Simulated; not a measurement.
A plane-wave DFT run (scalar-relativistic PAW potentials unless the input names others): input and command.

```yaml
crystal:
  lattice:
    - [2.9162060726, 0.0, 0.0]
    - [0.0, 2.9162060726, 0.0]
    - [0.0, 0.0, 25.3103454465]
  atoms:
    - { symbol: Au, position: [0.5, 0.5, 0.2963215186] }
    - { symbol: Au, position: [0.0, 0.0, 0.3777929112] }
    - { symbol: Au, position: [0.5, 0.5, 0.4592643037] }
    - { symbol: Au, position: [0.0, 0.0, 0.5407356963] }
    - { symbol: Au, position: [0.5, 0.5, 0.6222070888] }
    - { symbol: Au, position: [0.0, 0.0, 0.7036784814] }
basis:
  ecutwfc: 500
kpoints:
  mp_grid: { grid: [12, 12, 1] }
hamiltonian:
  xc: r2scan
  hubbard: { sites: [{ species: Au, l: f, u_eff: 30.0 }] }
scf:
  occupations: { method: gaussian, width: 0.1 }
  max_iter: 80
output:
  forces: true
  eigenvalues: true
  stress: true
efield:
  axis: 3
  dipole_correction: true
  ramp_width: 0.04
```

```bash
dft run input.yaml --threads 2 --pin off --max-ram 5120MiB --backend cpu --events-out ev --progress --plain --runs-dir out
```

What is wrong with this input?

The program refuses it, because of a U on a shell that isn't there (hamiltonian.hubbard: not typed → {"sites": [{"species": "Au", "l": "f", "u_eff": 30.0}]}). Without that key it is accepted.

Abridged log:
```
Error: inconsistent input (hamiltonian.hubbard.sites[].l, hamiltonian.hubbard.sites[].shell): hamiltonian.hubbard: the Au pseudopotential carries no l=3 pseudo-atomic shell — pick an l its table provides
```